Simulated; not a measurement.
**K$_{2}$Te: pressure against volume**

K$_{2}$Te, Fm-3m, a = 8.230 Å. The structure is a COD entry; whether it is the stable form wasn't checked. The program: PBE, PAW, 420 eV, Γ-centred 6×6×6 mesh on 3 atoms, Gaussian smearing 0.02 eV; no spin polarisation. Symmetry fixes shape and atoms, so the cell is only scaled; pressure is positive in compression.

```tsv
V (Å³/atom)	P (GPa)
40.876	?
42.270	1.53
43.664	0.94
45.057	0.44
46.451	0.01
47.844	-0.35
49.238	-0.66
51.096	-1.00
```

Task: Take V0 = 46.451 Å³/atom, count pressures from its P0 = 0.01 GPa, fit the third-order Birch–Murnaghan form to the other rows, and predict the missing pressure.

Result: With the Eulerian strain f = ½[(V0/V)^(2/3) − 1] and y = (P − P0)/[3f(1 + 2f)^(5/2)], the form is the line y = B0 + 1.5 B0 (B0′ − 4) f. Rows (f, y): 0.03245, 13.34; 0.02106, 13.28; 0.01026, 13.28; -0.00975, 12.93; -0.01905, 12.92; -0.03078, 12.82. Means f = 0.0006983, y = 13.095; Σ(Δf)² = 0.003004, ΣΔfΔy = 0.02715; the slope is their ratio. y = 13.09 + 9.038 f GPa, so B0 = 13.1 GPa and B0′ = 4 + 2 × (9.038)/(3 × 13.09) = 4.46. At V = 40.876, f = 0.04449, y = 13.492 and P = 2.24 GPa. The run gave 2.23 GPa, so the fit is 0.01 GPa too high, a small miss on the scale of the series.

Wall time of the runs with 3 atoms in the input, where recorded: PBE single point (7 runs), 2.9 to 4.9 s each; PBE cell relaxation, 13 s. They ran on one thread of Intel Xeon Platinum 8259CL (Skylake/Cascade Lake). This isn't a like-for-like benchmark. The hosts were shared, and the program was a development build.
